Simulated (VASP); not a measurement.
# AlCu3 (Fm-3m) in VASP: notebook, part 2 of 2

VASP 6.6.1. The steps go on from the part before.

## (5) Equation of state, PBEsol, 12.28 Å³/atom (volume scaled by 1.02)

INCAR reads:

```
SYSTEM = AlCu3
PREC     = Accurate       ! precision mode
ENCUT    = 520            ! plane-wave cutoff, eV
EDIFF    = 1E-7           ! SCF threshold, eV
ISMEAR   = -1             ! smearing method
SIGMA    = 0.05           ! smearing width, eV
LREAL    = .FALSE.        ! projectors in reciprocal space
LASPH    = .TRUE.         ! aspherical terms in the spheres
NELM     = 100            ! most SCF steps
ALGO     = Normal         ! electronic algorithm
ISIF     = 2              ! what is computed and relaxed
LWAVE    = .FALSE.        ! write WAVECAR
LCHARG   = .FALSE.        ! write CHGCAR
GGA      = PS             ! functional
NBANDS   = 26             ! bands
```

KPOINTS reads:

```
regular mesh
0
G
  8 8 8
  0 0 0
```

POSCAR reads:

```
AlCu3
1.0
    0.0000000000      2.9071374460      2.9071374460
    2.9071374460      0.0000000000      2.9071374460
    2.9071374460      2.9071374460      0.0000000000
Cu Al
3 1
Direct
    0.7500000000      0.7500000000      0.7500000000
    0.2500000000      0.2500000000      0.2500000000
    0.5000000000      0.5000000000      0.5000000000
    0.0000000000      0.0000000000      0.0000000000
```

The run is started by

```sh
$ cat potpaw_PBE.64/Cu/POTCAR potpaw_PBE.64/Al/POTCAR > POTCAR
$ mpirun -np 1 vasp_std > vasp.out
```

Run time: 38 s. Hardware: 1 thread of Intel Xeon Platinum 8488C (Sapphire Rapids), shared host; peak memory 0.18 GiB.

The run converged. Its results:

* Free energy: -17.7318 eV
* Pressure: -3.1 GPa
* Band gap on the k mesh: none (metal or under the smearing width)

Caveat: the PAW data sets were made with another functional, which shifts forces and pressure a little.

## (6) Equation of state, PBEsol, 12.53 Å³/atom (volume scaled by 1.04)

INCAR is that of step 5.

KPOINTS is that of step 5.

POSCAR reads:

```
AlCu3
1.0
    0.0000000000      2.9260154908      2.9260154908
    2.9260154908      0.0000000000      2.9260154908
    2.9260154908      2.9260154908      0.0000000000
Cu Al
3 1
Direct
    0.7500000000      0.7500000000      0.7500000000
    0.2500000000      0.2500000000      0.2500000000
    0.5000000000      0.5000000000      0.5000000000
    0.0000000000      0.0000000000      0.0000000000
```

Potentials or basis: VASP PAW PBE potentials, release 64 (Cu, Al).

The run is started by

```sh
$ cat potpaw_PBE.64/Cu/POTCAR potpaw_PBE.64/Al/POTCAR > POTCAR
$ mpirun -np 1 vasp_std > vasp.out
```

Run time: 39 s. Hardware: 1 thread of Intel Xeon Platinum 8488C (Sapphire Rapids), shared host; peak memory 0.18 GiB.

It converged, with:

| Item | Value |
| --- | --- |
| Free energy | -17.7062 eV |
| Pressure | -5.6 GPa |
| Band gap on the k mesh | none (metal or under the smearing width) |

Caveat: the PAW data sets were made with another functional, which shifts forces and pressure a little.

## (7) Equation of state, PBEsol, 12.77 Å³/atom (volume scaled by 1.06)

INCAR is that of step 6.

KPOINTS is that of step 6.

POSCAR reads:

```
AlCu3
1.0
    0.0000000000      2.9446530347      2.9446530347
    2.9446530347      0.0000000000      2.9446530347
    2.9446530347      2.9446530347      0.0000000000
Cu Al
3 1
Direct
    0.7500000000      0.7500000000      0.7500000000
    0.2500000000      0.2500000000      0.2500000000
    0.5000000000      0.5000000000      0.5000000000
    0.0000000000      0.0000000000      0.0000000000
```

The run is started by

```sh
$ cat potpaw_PBE.64/Cu/POTCAR potpaw_PBE.64/Al/POTCAR > POTCAR
$ mpirun -np 1 vasp_std > vasp.out
```

Run time: 39 s. Hardware: 1 thread of Intel Xeon Platinum 8488C (Sapphire Rapids), shared host; peak memory 0.18 GiB.

Results (log left out):

| Item | Value |
| --- | --- |
| Free energy | -17.6664 eV |
| Pressure | -7.8 GPa |
| Band gap on the k mesh | none (metal or under the smearing width) |

Caveat: the PAW data sets were made with another functional, which shifts forces and pressure a little.

## (8) Equation of state, PBEsol

Potentials or basis: VASP PAW PBE potentials, release 64 (Cu, Al).

No new run: the results of the series are fitted here.

Results:

* Equilibrium volume: 12.03 Å³/atom
* Bulk modulus: 150 GPa
* Pressure derivative of the bulk modulus: 4.7

Energy against volume, from the lowest point:
```
volume (Å³/atom)  energy (meV/atom)
          11.321              21.93
          11.562               9.19
          11.803               2.09
          12.044               0.00
          12.285               2.40
          12.526               8.79
          12.767              18.74
```

Caveat: the PAW data sets were made with another functional, which shifts forces and pressure a little.

## (9) Equation of state, PBE, 11.32 Å³/atom (volume scaled by 0.94)

INCAR reads:

```
PREC = Accurate ; ENCUT = 520
EDIFF = 1E-7 ; ISMEAR = -1
SIGMA = 0.05 ; LREAL = F
LASPH = T ; NELM = 60
ALGO = Normal ; ISIF = 2
LWAVE = F ; LCHARG = F
GGA = PE ; NBANDS = 26
```

KPOINTS reads:

```
Automatic mesh
0
Gamma
  8 8 8
```

POSCAR reads:

```
AlCu3
1.0
    0.0000000000      2.8290554457      2.8290554457
    2.8290554457      0.0000000000      2.8290554457
    2.8290554457      2.8290554457      0.0000000000
Cu Al
3 1
Direct
    0.7500000000      0.7500000000      0.7500000000
    0.2500000000      0.2500000000      0.2500000000
    0.5000000000      0.5000000000      0.5000000000
    0.0000000000      0.0000000000      0.0000000000
```

Potentials or basis: VASP PAW PBE potentials, release 64 (Cu, Al).

The run is started by

```sh
$ cat potpaw_PBE.64/Cu/POTCAR potpaw_PBE.64/Al/POTCAR > POTCAR
$ mpirun -np 1 vasp_std > vasp.out
```

It took 21 s on 1 thread of Intel Xeon 6975P-C (Granite Rapids), shared host; peak memory 0.18 GiB.

Results (log left out):

```yaml
Free_energy: -15.3609 eV
Pressure: 17.8 GPa
Band_gap_on_the_k_mesh: none (metal or under the smearing width)
```

## (10) Equation of state, PBE, 11.56 Å³/atom (volume scaled by 0.96)

INCAR reads:

```
  PREC = Accurate
  ENCUT = 520
  EDIFF = 1E-7
  ISMEAR = -1
  SIGMA = 0.05
  LREAL = False
  LASPH = True
  NELM = 100
  ALGO = Normal
  ISIF = 2
  LWAVE = False
  LCHARG = False
  GGA = PE
  NBANDS = 26
```

KPOINTS is that of step 9.

POSCAR reads:

```
AlCu3
1.0
    0.0000000000      2.8489790278      2.8489790278
    2.8489790278      0.0000000000      2.8489790278
    2.8489790278      2.8489790278      0.0000000000
Cu Al
3 1
Direct
    0.7500000000      0.7500000000      0.7500000000
    0.2500000000      0.2500000000      0.2500000000
    0.5000000000      0.5000000000      0.5000000000
    0.0000000000      0.0000000000      0.0000000000
```

The run is started by

```sh
$ cat potpaw_PBE.64/Cu/POTCAR potpaw_PBE.64/Al/POTCAR > POTCAR
$ mpirun -np 1 vasp_std > vasp.out
```

Wall time 20 s (1 thread of Intel Xeon 6975P-C (Granite Rapids), shared host); peak memory 0.18 GiB.

It converged, with:

```
Free energy            : -15.4544 eV
Pressure               : 13.6 GPa
Band gap on the k mesh : none (metal or under the smearing width)
```

## (11) Equation of state, PBE, 11.80 Å³/atom (volume scaled by 0.98)

INCAR reads:

```
SYSTEM = AlCu3
ALGO = Normal
EDIFF = 1E-7
ENCUT = 520
GGA = PE
ISIF = 2
ISMEAR = -1
LASPH = .True.
LCHARG = .False.
LREAL = .False.
LWAVE = .False.
NBANDS = 26
NELM = 100
PREC = Accurate
SIGMA = 0.05
```

KPOINTS reads:

```
k-points
0
Gamma
  8 8 8
  0 0 0
```

POSCAR reads:

```
AlCu3
1.0
    0.0000000000      2.8686277799      2.8686277799
    2.8686277799      0.0000000000      2.8686277799
    2.8686277799      2.8686277799      0.0000000000
Cu Al
3 1
Direct
    0.7500000000      0.7500000000      0.7500000000
    0.2500000000      0.2500000000      0.2500000000
    0.5000000000      0.5000000000      0.5000000000
    0.0000000000      0.0000000000      0.0000000000
```

The run is started by

```sh
$ cat potpaw_PBE.64/Cu/POTCAR potpaw_PBE.64/Al/POTCAR > POTCAR
$ mpirun -np 1 vasp_std > vasp.out
```

Wall time 20 s (1 thread of Intel Xeon 6975P-C (Granite Rapids), shared host); peak memory 0.18 GiB.

It converged, with:

* Free energy: -15.5239 eV
* Pressure: 9.8 GPa
* Band gap on the k mesh: none (metal or under the smearing width)

## (12) Equation of state, PBE, 12.28 Å³/atom (volume scaled by 1.02)

INCAR reads:

```
PREC = Accurate
ENCUT = 520
EDIFF = 1E-7
ISMEAR = -1
SIGMA = 0.05
LREAL = F
LASPH = T
NELM = 60
ALGO = Normal
ISIF = 2
LWAVE = F
LCHARG = F
GGA = PE
NBANDS = 26
```

KPOINTS reads:

```
Automatic mesh
0
Gamma
  8 8 8
```

POSCAR reads:

```
AlCu3
1.0
    0.0000000000      2.9071374460      2.9071374460
    2.9071374460      0.0000000000      2.9071374460
    2.9071374460      2.9071374460      0.0000000000
Cu Al
3 1
Direct
    0.7500000000      0.7500000000      0.7500000000
    0.2500000000      0.2500000000      0.2500000000
    0.5000000000      0.5000000000      0.5000000000
    0.0000000000      0.0000000000      0.0000000000
```

Potentials or basis: VASP PAW PBE potentials, release 64 (Cu, Al).

The run is started by

```sh
$ cat potpaw_PBE.64/Cu/POTCAR potpaw_PBE.64/Al/POTCAR > POTCAR
$ mpirun -np 1 vasp_std > vasp.out
```

It took 16 s on 1 thread of Intel Xeon 6975P-C (Granite Rapids), shared host; peak memory 0.18 GiB.

The run converged. Its results:

```
Free energy            : -15.6004 eV
Pressure               : 3.6 GPa
Band gap on the k mesh : none (metal or under the smearing width)
```

## (13) Equation of state, PBE, 12.53 Å³/atom (volume scaled by 1.04)

INCAR reads:

```
PREC = Accurate
ENCUT = 520
EDIFF = 1E-7
ISMEAR = -1
SIGMA = 0.05
LREAL = False
LASPH = True
NELM = 60
ALGO = Normal
ISIF = 2
LWAVE = False
LCHARG = False
GGA = PE
NBANDS = 26
```

KPOINTS reads:

```
regular mesh
0
Gamma
  8 8 8
```

POSCAR reads:

```
AlCu3
1.0
    0.0000000000      2.9260154908      2.9260154908
    2.9260154908      0.0000000000      2.9260154908
    2.9260154908      2.9260154908      0.0000000000
Cu Al
3 1
Direct
    0.7500000000      0.7500000000      0.7500000000
    0.2500000000      0.2500000000      0.2500000000
    0.5000000000      0.5000000000      0.5000000000
    0.0000000000      0.0000000000      0.0000000000
```

The run is started by

```sh
$ cat potpaw_PBE.64/Cu/POTCAR potpaw_PBE.64/Al/POTCAR > POTCAR
$ mpirun -np 1 vasp_std > vasp.out
```

Wall time 18 s (1 thread of Intel Xeon 6975P-C (Granite Rapids), shared host); peak memory 0.18 GiB.

It converged, with:

```
Free energy            : -15.6117 eV
Pressure               : 0.5 GPa
Band gap on the k mesh : none (metal or under the smearing width)
```

## (14) Equation of state, PBE, 12.77 Å³/atom (volume scaled by 1.06)

INCAR reads:

```
SYSTEM = AlCu3
ALGO     = Normal         ! electronic algorithm
EDIFF    = 1E-7           ! SCF threshold, eV
ENCUT    = 520            ! plane-wave cutoff, eV
GGA      = PE             ! functional
ISIF     = 2              ! what is computed and relaxed
ISMEAR   = -1             ! smearing method
LASPH    = .True.         ! aspherical terms in the spheres
LCHARG   = .False.        ! write CHGCAR
LREAL    = .False.        ! projectors in reciprocal space
LWAVE    = .False.        ! write WAVECAR
NBANDS   = 26             ! bands
NELM     = 100            ! most SCF steps
PREC     = Accurate       ! precision mode
SIGMA    = 0.05           ! smearing width, eV
```

KPOINTS reads:

```
k-points
0
Gamma
  8 8 8
  0 0 0
```

POSCAR reads:

```
AlCu3
1.0
    0.0000000000      2.9446530347      2.9446530347
    2.9446530347      0.0000000000      2.9446530347
    2.9446530347      2.9446530347      0.0000000000
Cu Al
3 1
Direct
    0.7500000000      0.7500000000      0.7500000000
    0.2500000000      0.2500000000      0.2500000000
    0.5000000000      0.5000000000      0.5000000000
    0.0000000000      0.0000000000      0.0000000000
```

The run is started by

```sh
$ cat potpaw_PBE.64/Cu/POTCAR potpaw_PBE.64/Al/POTCAR > POTCAR
$ mpirun -np 1 vasp_std > vasp.out
```

Wall time 16 s (1 thread of Intel Xeon 6975P-C (Granite Rapids), shared host); peak memory 0.18 GiB.

The run converged. Its results:

```
Free energy            : -15.6076 eV
Pressure               : -2.0 GPa
Band gap on the k mesh : none (metal or under the smearing width)
```

## (15) Equation of state, PBE

Potentials or basis: VASP PAW PBE potentials, release 64 (Cu, Al).

This step only gathers the single runs of the series.

Results:

```
Equilibrium volume                      : 12.58 Å³/atom
Bulk modulus                            : 131 GPa
Pressure derivative of the bulk modulus : 4.7
```

Energy against volume, from the lowest point:
```tsv
volume (Å³/atom)	energy (meV/atom)
11.321	62.71
11.562	39.33
11.803	21.97
12.044	9.99
12.285	2.83
12.526	0.00
12.767	1.04
```
